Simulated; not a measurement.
Runs of the program on YC2. Symmetry: I4/mmm, No. 139, tetragonal system. Conventional cell: a = 3.677 Å, b = 3.677 Å, c = 6.188 Å, α = 90.00°, β = 90.00°, γ = 90.00°. Y (site symmetry 4/mmm) has 10 C at 2.44 to 2.68 Å as nearest neighbours. C (site symmetry 4mm) has 1 C at 1.30 Å as nearest neighbours.

```csv
level,U,hubbard projectors,double counting,gap on the mesh (eV),pressure (GPa),largest force (eV/Å)
r2SCAN+U,Y d U = 5 eV,ortho-atomic (the default),fll (the default),none,5.1,0.12
r2SCAN+U,Y d U = 8 eV,ortho-atomic (the default),fll (the default),none,9.1,0.02
r2SCAN+U,Y d U = 6 eV,ortho-atomic (the default),fll (the default),none,6.4,0.09
r2SCAN+U,Y d U = 3 eV,ortho-atomic (the default),fll (the default),none,(b),0.16
r2SCAN+U,Y d U = 4 eV,ortho-atomic (the default),fll (the default),none,3.9,0.14
r2SCAN,-,-,-,none,-0.6,0.35
r2SCAN+U,Y d U = 2 eV,ortho-atomic (the default),fll (the default),none,(a),0.20
```

Alike in all rows: task single point; potentials or basis built-in PAW; no spin polarisation; cell as given; k mesh 10 × 10 × 10; cutoff (eV) 500; smearing fermi-dirac 0.05 eV.

Q: Estimate the missing entries.

A: (a) 1.6; (b) 2.7.

Caveats: the PAW data sets come from PBE, with cores solved anew for the run's functional, which leaves a small shift of forces and pressure; U without spin polarisation on a metal has little footing (some runs); the U is typed as a test and isn't derived for this compound (some runs).

A k mesh can miss the band edges, and the runs leave out spin-orbit coupling on Y.

A gap of «none» marks a metal or a gap under the smearing width.

Runs at the PBE level aren't shown here.

Wall time of the runs with 3 atoms in the input: r2SCAN single point, 4.1 s; r2SCAN+U single point (6 runs), 5.6 to 6.5 s each. They ran on 2 threads of Arm Neoverse V1. Launch command: `dft run input.yaml --threads 2 --pin off --max-ram 5632MiB --backend cpu --events-out ev --progress --plain --runs-dir out`. This isn't a like-for-like benchmark. The hosts were shared, so the times are rough. The program was a development build.
